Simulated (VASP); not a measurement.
The system is ScF3.

```
CELL_PARAMETERS angstrom
4.01245 0.00000 0.00000
0.00000 4.01245 0.00000
0.00000 0.00000 4.01245
ATOMIC_POSITIONS crystal
Sc 0.00000 0.00000 0.00000
F 0.00000 0.00000 0.50000
F 0.00000 0.50000 0.00000
F 0.50000 0.00000 0.00000
```

Base run:

```yaml
Program: VASP 6.6.1
Functional: SCAN
Potentials_or_basis: VASP PAW PBE potentials, release 64 (Sc_sv, F)
Cutoff: 520 eV
k_mesh: 7 × 7 × 7
Occupations: fermi-dirac, width 0.05 eV
Spin: no spin polarisation
```

Its results: band gap on the k mesh 7.13 eV, indirect (least direct gap 7.62 eV); pressure 1.2 GPa.

**Question.** After a change of settings the same cell gave: band gap on the k mesh 7.07 eV, indirect (least direct gap 7.57 eV); pressure 1.5 GPa. Which change was it?
A. functional from SCAN to r2SCAN; further incar settings from ALGO = Normal; EDIFF = 1e-06 to ALGO = Normal; EDIFF = 1e-06; NBANDS = 24
B. functional from SCAN to rSCAN
C. functional from SCAN to TPSS; further incar settings from ALGO = Normal; EDIFF = 1e-06 to ALGO = Normal; EDIFF = 1e-07; NBANDS = 24

**Answer.** B.

Caveats: the PAW data sets were made with another functional, which shifts forces and pressure a little.

Runs at the PBE level aren't shown here.

Wall-clock times with 4 atoms in the input: TPSS band structure, 2.6 min; rSCAN band structure, 2.9 min; SCAN band structure, 3.1 min; r2SCAN band structure, 3.1 min. They ran on one MPI rank of Intel Xeon 6975P-C (Granite Rapids). Launch command: `mpirun -np 1 vasp_std > vasp.out`. This isn't a like-for-like benchmark. The hosts were shared with other jobs.
